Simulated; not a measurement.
CsH (Pm-3m) from a database structure at its r2SCAN geometry, run at 4 levels of theory. No magnetic order and no zero-point or thermal motion.

The LDA input:
```yaml
crystal:
  lattice:
    - [3.813066147, 0.0, 0.0]
    - [0.0, 3.813066147, 0.0]
    - [0.0, 0.0, 3.813066147]
  atoms:
    - { symbol: Cs, position: [0.0, 0.0, 0.0] }
    - { symbol: H, position: [0.5, 0.5, 0.5] }
kpoints:
  mp_grid: { grid: [6, 6, 6] }
  band_path:
    path:
      - [0.0, 0.0, 0.0]
      - [0.0, 0.5, 0.0]
      - [0.5, 0.5, 0.0]
      - [0.5, 0.5, 0.5]
      - [0.0, 0.0, 0.5]
    npoints: 1
hamiltonian:
  xc: lda
scf:
  occupations: { method: fixed }
  n_extra_bands: 4
output:
  forces: true
  stress: true
  eigenvalues: true
```

Main results, then, where recorded, the levels near the gap in eV from the Fermi energy (columns number the bands from 0), one row a point of the path (Γ, X, M, R, X):
```
Crystal: 2 atoms, lattice volume = 55.440 Å³
Symmetry: 48 space group operations
Space group: Pm-3m (ITA 221)
```
```
Basis set: ecut = 420 eV, 1045 PW (Γ)
Bands: 9, of which v1, the nominal top of the filled ones, is band 5 counted from 1 (4 counted from 0)
k-points: 20 of 216
Free energy (F): -5520.908957 eV
Fermi energy:    4.243417 eV
--- Stress (GPa, compression-positive) ---
       -1.901871       0.000000       0.000000
        0.000000      -1.901871       0.000000
        0.000000       0.000000      -1.901871
  P = ⅓ Tr σ = -1.9019 GPa (-19.019 kbar)
```
```tsv
band_2	band_3	band_4	band_5	band_6	band_7
-7.896	-7.896	-2.115	3.104	3.104	7.011
-7.734	-7.734	-0.254	2.308	3.907	5.927
-9.147	-7.586	-1.315	4.147	6.254	6.452
-8.909	-8.909	0.000	2.484	2.484	2.484
-7.734	-7.734	-0.254	2.308	3.907	5.927
```

The LDA gap is indirect, 2.31 eV (R to X), below the direct gap of 2.48 eV at R.

Task: In the first input these blocks are replaced (the band path and keys that only write files left aside):
```yaml
hamiltonian:
  xc: pbe
scf:
  occupations: { method: fixed }
  n_extra_bands: 8
magnetization:
  noncollinear: true
  spin_orbit: true
```
What comes out?

Result:
```
Basis set: ecut = 420 eV, 1045 PW (Γ)
Bands: 18, of which v1, the nominal top of the filled ones, is band 10 counted from 1 (9 counted from 0)
k-points: 20 of 216
Free energy (F): -5691.107599 eV
Fermi energy:    4.407855 eV
--- Stress (GPa, compression-positive) ---
        0.408241       0.000000       0.000000
        0.000000       0.408241       0.000000
        0.000000       0.000000       0.408241
  P = ⅓ Tr σ = 0.4082 GPa (4.082 kbar)
```
```tsv
band_4	band_5	band_6	band_7	band_8	band_9	band_10	band_11	band_12	band_13	band_14	band_15
-7.327	-7.327	-7.327	-7.327	-1.949	-1.949	3.387	3.387	3.387	3.387	7.212	7.212
-7.987	-7.987	-7.156	-7.156	-0.230	-0.230	2.686	2.686	4.171	4.171	6.109	6.109
-8.621	-8.621	-7.352	-7.352	-1.221	-1.221	4.468	4.468	6.345	6.345	6.589	6.589
-8.372	-8.372	-8.372	-8.372	0.000	0.000	2.745	2.745	2.745	2.745	2.784	2.784
-7.987	-7.987	-7.156	-7.156	-0.230	-0.230	2.686	2.686	4.171	4.171	6.109	6.109
```
With PBE+SOC the valence top lies at R and the conduction bottom at X, 2.69 eV higher; the smallest vertical gap, at R, is 2.75 eV. At this geometry PBE+SOC finds +0.41 GPa, compression counted positive: its own equilibrium volume is larger.

r2SCAN. Against the first input these blocks differ (the band path and keys that only write files left aside):
```yaml
hamiltonian:
  xc: r2scan
```

```
Basis set: ecut = 500 eV, 1365 PW (Γ)
Bands: 9, of which v1, the nominal top of the filled ones, is band 5 counted from 1 (4 counted from 0)
k-points: 20 of 216
Free energy (F): -5702.361371 eV
Fermi energy:    4.178233 eV
--- Stress (GPa, compression-positive) ---
        0.010988       0.000000       0.000000
        0.000000       0.010988       0.000000
        0.000000       0.000000       0.010988
  P = ⅓ Tr σ = 0.0110 GPa (0.110 kbar)
```
```tsv
band_2	band_3	band_4	band_5	band_6	band_7
-8.133	-8.133	-1.869	3.841	3.841	8.048
-7.976	-7.976	-0.225	3.256	4.634	6.646
-9.351	-7.834	-1.201	5.041	6.897	7.342
-9.126	-9.126	0.000	3.182	3.182	3.182
-7.976	-7.976	-0.225	3.256	4.634	6.646
```

r2SCAN gives a direct gap of 3.18 eV at R. The mean stress is close to zero (0.01 GPa).

r2SCANh. Against the first input these blocks differ (the band path and keys that only write files left aside):
```yaml
kpoints:
  mp_grid: { grid: [4, 4, 4] }
hamiltonian:
  xc: r2scanh
```

```
Basis set: ecut = 500 eV, 1365 PW (Γ)
Bands: 9, of which v1, the nominal top of the filled ones, is band 5 counted from 1 (4 counted from 0)
k-points: 10 of 64
hybrid outer 1: dexx = +6.231e-5 eV, tail = 1.35e-7 eV
hybrid outer 2: dexx = +2.067e-9 eV, tail = 4.14e-9 eV, Δε = 1.47e-4 eV
Free energy (F): -5702.467052 eV
Fermi energy:    3.825752 eV
--- Stress (GPa, compression-positive) ---
       -0.019305       0.000000       0.000000
        0.000000      -0.019305       0.000000
        0.000000       0.000000      -0.019305
  P = ⅓ Tr σ = -0.0193 GPa (-0.193 kbar)
```
```tsv
band_2	band_3	band_4	band_5	band_6	band_7
-8.297	-8.297	-1.978	4.459	4.459	8.700
-8.135	-8.135	-0.253	3.812	5.276	7.299
-9.554	-7.989	-1.260	5.668	7.568	7.948
-9.321	-9.321	0.000	3.753	3.753	3.753
-8.135	-8.135	-0.253	3.812	5.276	7.299
```

r2SCANh gives a direct gap of 3.75 eV at R. The mean stress, 0.0 GPa, is small, and the program warns that its thresholds are loose for a hybrid's stress.

The hybrids run on coarser meshes, which limits their stresses and small splittings of levels.

Totals of different functionals, or with and without spin-orbit coupling, can't be compared.

Only the levels marked +SOC include spin-orbit coupling.

The meshes of the hybrids are coarse, so their gaps aren't converged to the digits shown.

Cost: 7 timed runs behind this (inputs of 2 atoms) took 0.76 to 25 s of wall time each (median 2.1 s), on 2 threads of Arm Neoverse V1. Among them: LDA single point, 0.76 s; PBE band structure, 1 s; r2SCAN single point, 1.8 s; PBE relaxation, 2.1 s; r2SCAN relaxation, 5.7 s; r2SCANh single point, 25 s. Launch command: `dft run input.yaml --threads 2 --pin off --max-ram 2211MiB --backend cpu --events-out ev --progress --plain --runs-dir out`. The times give a sense of scale, and aren't a controlled comparison. The hosts were shared, and the program was a development build.
